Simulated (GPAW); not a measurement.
Here is a GPAW 26.7.0 calculation.

File run.py:

```python
from ase import Atoms
from ase.dft.bandgap import bandgap
from ase.io import write
from ase.units import GPa
from gpaw import GPAW, PW

atoms = Atoms(['Bi', 'Bi', 'Br', 'Br', 'O', 'O'],
              cell=[[3.916, 0.0, 0.0],
                    [0.0, 3.916, 0.0],
                    [0.0, 0.0, 8.077]],
              scaled_positions=[[0.5, 0.0, 0.846],
                                [0.0, 0.5, 0.154],
                                [0.5, 0.0, 0.347],
                                [0.0, 0.5, 0.653],
                                [0.5, 0.5, 0.0],
                                [0.0, 0.0, 0.0]],
              pbc=True)

calc = GPAW(mode=PW(600),
            xc='LDA',
            kpts={'size': (6, 6, 3), 'gamma': True},
            occupations={'name': 'fermi-dirac', 'width': 0.05},
            nbands=45,
            maxiter=120,
            txt='gpaw.txt')
atoms.calc = calc
energy = atoms.get_potential_energy()
forces = atoms.get_forces()
stress = atoms.get_stress()
calc.write('gs.gpw')
write('result.traj', atoms)
print(f'Energy: {energy:.6f} eV')
print('Forces (eV/A):')
print(forces.round(4))
print('Stress (GPa):', (stress / GPa).round(3))
print('Fermi level:', round(calc.get_fermi_level(), 4), 'eV')
print(f'Gap: {bandgap(calc)[0]:.4f} eV, direct: {bandgap(calc, direct=True)[0]:.4f} eV')
```

Potentials or basis: the program's PAW data sets (release 1.2.1) made for this functional, pw.

Launch:

```bash
$ OMP_NUM_THREADS=1 python run.py
```

Estimate the largest force.

0.198 eV/Å.

Predict the band gap on the k mesh.

2.09 eV, indirect (least direct gap 2.34 eV).

Stress tensor (GPa, compression positive):
```
-4.63  0.00  0.00
 0.00 -4.63  0.00
 0.00  0.00 -3.92
```

Caveat: the cutoff is short for stress and forces, so pressures can be off by a GPa or more; spin-orbit coupling is left out, which as a rule narrows the gap of such compounds by several tenths of an eV; an odd mesh through Γ misses points on the zone boundary, where band edges often lie. LDA gaps usually lie below the measured ones, often by a third to a half.

A run of the LDA single point behind this (6 atoms in its input) took 51 s of wall time on one thread of Intel Xeon Platinum 8488C (Sapphire Rapids). The host was shared, so the time is rough.
